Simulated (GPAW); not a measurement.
Runs of GPAW 26.7.0 on TaN. It takes space group P-6m2 (No. 187, hexagonal). The conventional cell has a = 2.938 Å, b = 2.938 Å, c = 2.883 Å, α = 90.00°, β = 90.00°, γ = 120.00°. Ta (site symmetry -6m2) has 6 N at 2.23 Å as nearest neighbours. Around N (site symmetry -6m2) lie 6 Ta at 2.23 Å. 

| task | level | potentials or basis | spin | U | k mesh | cutoff (eV) | smearing | maxiter | band path | band points | spin axis theta (degrees) | spin axis phi (degrees) | mesh quality | gap on the mesh (eV) | pressure (GPa) |
| --- | --- | --- | --- | --- | --- | --- | --- | --- | --- | --- | --- | --- | --- | --- | --- |
| band structure | PBEsol | PAW data sets generated in the run's folder for this functional, pw | SOC, no magnetisation | - | 10 × 10 × 9 | 800 | fermi-dirac 0.05 eV | 150 | GMKGALHA,LM,KH | 60 | 90 | 0 | not flagged | - | -5.0 |
| band structure | PBEsol | PAW data sets generated in the run's folder for this functional, pw | off | - | 10 × 10 × 9 | 800 | fermi-dirac 0.05 eV | 150 | GMKGALHA,LM,KH | 60 | - | - | not flagged | - | -5.0 |
| Fermi surface | revPBE+D3(BJ) | the program's PAW data sets (release 1.2.1) made for this functional, pw | off | - | 5 × 5 × 5 | 680 | fermi-dirac 0.01 eV | 150 | - | - | - | - | coarse | none | (a) |
| single point | PBE+U | GPAW PAW data sets (gpaw-data 1.2.1), other valence, pw | off | Ta d U = 8 eV | 8 × 8 × 7 | 650 | fermi-dirac 0.05 eV | 120 | - | - | - | - | not flagged | 0.00 | 36.0 |
| electron localisation function | revPBE | the program's PAW data sets (release 1.2.1) made for this functional, pw | off | - | 5 × 5 × 5 | 680 | fermi-dirac 0.01 eV | 150 | - | - | - | - | coarse | none | 6.6 |

Alike in all rows: cell as given.

Task: Estimate the missing entries.

Result: (a) -6.8.

Caveats: some runs use coarse meshes; the cutoff is short for stress and forces, so pressures can be off by a GPa or more (some runs); spin-orbit coupling is left out, which moves the levels of the heavy elements (some runs); spin-orbit coupling was added after a scalar SCF, so levels and gaps hold it while energy, forces, pressure and moments don't (some runs); this program's spin-orbit splittings come out too wide for heavy elements (some runs); pairwise dispersion overbinds metals, which lowers pressure and volume (some runs); the pressure on the cell as given is tens of GPa (some runs); an odd mesh through Γ misses points on the zone boundary, where band edges often lie (some runs).

A k mesh can miss the band edges, and rows without SOC leave out spin-orbit coupling on Ta.

A gap of «none» marks a metal or a gap under the smearing width.

The runs don't all hold the same shells in valence.

Timing: 5 timed runs behind this took 4.3 to 49 s of wall time each (median 36 s), on one thread of various Intel Xeon processors. Among them: PBE+U single point, 36 s; PBEsol band structure (2 runs), 48 to 49 s each. Each time covers all that its run computed. The hosts were shared with other jobs.
